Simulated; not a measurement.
Crystal: Cd2TeSe.

```
Te Cd Se
1.0
     4.49985    0.00000    0.00000
     0.00000    4.49985    0.00000
     0.00000    0.00000    6.32643
Te Cd Se
1 2 1
Cartesian
  0.0000 0.0000 3.1632
  0.0000 2.2499 1.4697
  2.2499 0.0000 4.8567
  2.2499 2.2499 0.0000
```

The cell comes from a database or a generator and needn't be the stable form of this composition.

Base run:

```yaml
Program: an electronic-structure code
Functional: r2SCAN
Potentials_or_basis: all-electron LAPW, scalar-relativistic
Cutoff: 239 eV (chosen from the basis error)
Basis_error_allowed: 0.002 eV/atom
k_mesh: 6 × 6 × 4
Occupations: fermi-dirac, width 0.05 eV
Spin: no spin polarisation
```

Its results: band gap on the k mesh 0.93 eV, direct; pressure -0.1 GPa; largest force 0.006 eV/Å.

Problem. The run is repeated on the same cell with these changes: functional from r2SCAN to PBEsol. What comes out?

Solution. Band gap on the k mesh 0.34 eV, direct; pressure -1.3 GPa; largest force 0.019 eV/Å.

r2SCAN gives the wider gap, since meta-GGAs in the generalised Kohn-Sham scheme recover part of the derivative discontinuity.

Caveats: spin-orbit coupling is left out, which moves the levels of the heavy elements.

Wall times with 4 atoms in the input: PBEsol band structure, 73 s; r2SCAN band structure, 75 s. They ran on 2 threads of Arm Neoverse V1. Each time covers all that its run computed. The hosts were shared with other jobs. The program was a development build.
